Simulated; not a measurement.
Structures of SrSnO3: which is lowest?

Plane-wave DFT with scalar-relativistic PAW potentials, cutoff 420 eV, Γ-centred meshes chosen by cell and gap, Gaussian smearing with energies taken to zero width. Every cell was relaxed (cell and atoms) in a run of its own, within the symmetry of its start. Functional: PBE.

Relaxed structures (starts from databases or built by putting these elements on another compound's sites):
A. I4/mcm, 10 atoms in the computed cell, a = 5.734 Å, c = 8.336 Å; sites (symmetry × multiplicity) Sr -42m × 4, Sn 4/m.. × 4, O 422 × 4 + m.2m × 8; start: database
B. Pm-3m, 5 atoms in the computed cell, a = 4.107 Å; sites (symmetry × multiplicity) Sr m-3m × 1, Sn m-3m × 1, O 4/mm.m × 3; start: database

Question: Rank them by energy. Could pressure change the order?

Answer:
| structure | group | E − E(lowest) (meV/atom) | V (Å³/atom) | gap on mesh (eV) |
| --- | --- | --- | --- | --- |
| A | I4/mcm | 0.0 | 13.70 | 1.58 |
| B | Pm-3m | 37 | 13.86 | 1.02 |

A is lowest, 37 meV/atom under B. The lowest is also the densest of these, so pressure wouldn't bring one of the others in at first order. Other structures may lie lower than all of these, and vibrations aren't counted.

Of two timed runs behind this (PBE cell relaxation; inputs of 5 to 10 atoms), the shorter needed 12 s of wall time and the longer 2 min, on 1 to 2 threads of Arm Neoverse V1 or Intel Xeon Platinum 8488C (Sapphire Rapids). The hosts were shared, and the program was a development build.
